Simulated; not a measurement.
Geometry optimisation: input, command and trajectory.

```yaml
crystal:
  lattice:
    - [-1.8742769745, 1.8742769745, 4.3064162132]
    - [1.8742769745, -1.8742769745, 4.3064162132]
    - [1.8742769745, 1.8742769745, -4.3064162132]
  atoms:
    - { symbol: Nb, position: [0.0, 0.0, 0.0] }
    - { symbol: Ga, position: [0.5, 0.5, 0.0] }
    - { symbol: Ga, position: [0.75, 0.25, 0.5] }
    - { symbol: Ga, position: [0.25, 0.75, 0.5] }
basis:
  ecutwfc: 420
kpoints:
  mp_grid: { grid: [16, 16, 16] }
hamiltonian:
  xc: pbe
scf:
  occupations: { method: gaussian, width: 0.1 }
output:
  forces: true
  stress: true
  eigenvalues: true
relax:
  adjacent_minimum: "off"
  f_tol: 0.01
  max_steps: 30
  cell: { stress_tol: 0.1, fix: [volume] }
```

```bash
dft run input.yaml --threads 1 --pin off --max-ram 2560MiB --backend cpu --events-out ev --progress --plain --runs-dir out
```

The calculation used DFT PBE, scalar-relativistic, plane waves, PAW.

The volume is held at 0.94 times that of the relaxed cell.

Of 4 frames 3 are shown, positions in Å and forces in eV/Å; the SCF threshold varies from step to step. Steps run on the plane waves of an earlier cell, with a Pulay correction in the pressure. The basis is chosen afresh for the last frame, the zero of the energies, and at times for earlier ones too; energy and pressure step there, also at an unchanged geometry.

```xyz
4
Lattice="-1.8743 1.8743 4.3064 1.8743 -1.8743 4.3064 1.8743 1.8743 -4.3064" Properties=species:S:1:pos:R:3:forces:R:3 pbc="T T T" step=1 free_energy_over_end_meV_per_atom=0.02 pressure_GPa=8.73
Nb    0.0000    0.0000    0.0000    0.0000    0.0000    0.0000
Ga    0.0000    0.0000    4.3064    0.0000    0.0000    0.0000
Ga    0.0000    1.8743    2.1532    0.0000    0.0000    0.0000
Ga    1.8743    0.0000    2.1532    0.0000    0.0000    0.0000
4
Lattice="-1.8759 1.8759 4.2988 1.8759 -1.8759 4.2988 1.8759 1.8759 -4.2988" Properties=species:S:1:pos:R:3:forces:R:3 pbc="T T T" step=2 free_energy_over_end_meV_per_atom=0.01 pressure_GPa=8.71
Nb    0.0000    0.0000    0.0000    0.0000    0.0000    0.0000
Ga    0.0000    0.0000    4.2988    0.0000    0.0000    0.0000
Ga    0.0000    1.8759    2.1494    0.0000    0.0000    0.0000
Ga    1.8759    0.0000    2.1494    0.0000    0.0000    0.0000
4
Lattice="-1.8753 1.8753 4.3018 1.8753 -1.8753 4.3018 1.8753 1.8753 -4.3018" Properties=species:S:1:pos:R:3:forces:R:3 pbc="T T T" step=4 free_energy_over_end_meV_per_atom=0.00 pressure_GPa=8.72
Nb    0.0000    0.0000    0.0000    0.0000    0.0000    0.0000
Ga    0.0000    0.0000    4.3018    0.0000    0.0000    0.0000
Ga    0.0000    1.8753    2.1509    0.0000    0.0000    0.0000
Ga    1.8753    0.0000    2.1509    0.0000    0.0000    0.0000
```

Time: 2.8 min on 1 thread of Arm Neoverse V1, on a shared host, peak memory 0.76 GiB.